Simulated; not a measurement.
Crystal: TiSeS.

```
CELL_PARAMETERS angstrom
3.48827 0.00000 0.00000
-1.74413 3.02093 0.00000
0.00000 0.00000 6.18189
ATOMIC_POSITIONS crystal
Se 0.66667 0.33333 0.24321
Ti 0.33333 0.66667 0.98598
S 0.00000 0.00000 0.77081
```

The cell comes from a database or a generator and needn't be the stable form of this composition.

* Program: an electronic-structure code
* Task: relaxation of cell and atoms
* Functional: PBEsol
* Potentials or basis: built-in PAW
* Cutoff: 420 eV (not typed: the program's choice for these potentials)
* k mesh: 9 × 9 × 5
* Occupations: fermi-dirac, width 0.05 eV
* Spin: no spin polarisation

At the start: volume 21.71 Å³/atom.

Problem. How do energy, volume and symmetry change on relaxing?

Solution. It ends after 7 steps and the volume is 19.71 Å³/atom (-9.2 %); space group P3m1 (No. 156, to 0.05 Å).

The path:
| step | energy change (eV) | largest force (eV/Å) | volume (Å³) |
| --- | --- | --- | --- |
| 1 | 0.0000 | 0.1532 | 65.14 |
| 2 | -0.0238 | 0.2569 | 59.13 |
| 3 | -0.0420 | 0.1023 | 60.24 |
| 4 | -0.0449 | 0.0404 | 59.62 |
| 5 | -0.0454 | 0.0090 | 59.00 |
| 6 | -0.0454 | 0.0005 | 59.14 |
| 7 | -0.0449 | 0.0005 | 59.14 |

Final structure:
```yaml
crystal:
  lattice:
    - [3.40909, 0.00000, 0.00000]
    - [-1.70455, 2.95236, 0.00000]
    - [0.00000, 0.00000, 5.87556]
  atoms:
    - { symbol: Se, position: [0.66667, 0.33333, 0.26038] }
    - { symbol: Ti, position: [0.33333, 0.66667, 0.98493] }
    - { symbol: S, position: [0.00000, 0.00000, 0.75469] }
```

Caveat: the plane-wave basis is chosen anew once the cell has moved, so the energies of steps on either side of that aren't comparable; this functional lacks dispersion, which binds the layers, so the pressure and a relaxed spacing across them are unreliable; the PAW data sets come from PBE, with cores solved anew for the run's functional, which leaves a small shift of forces and pressure.

Time and hardware: the PBEsol cell relaxation behind this (3 atoms in its input) took 59 s of wall time on 2 threads of Intel Xeon at 2.5 GHz (Skylake/Cascade Lake), with a peak memory of 0.46 GiB. Launch command: `dft run input.yaml --threads 2 --pin off --max-ram 5632MiB --backend cpu --events-out ev --progress --plain --runs-dir out`. The host was shared with other jobs. The program was a development build.
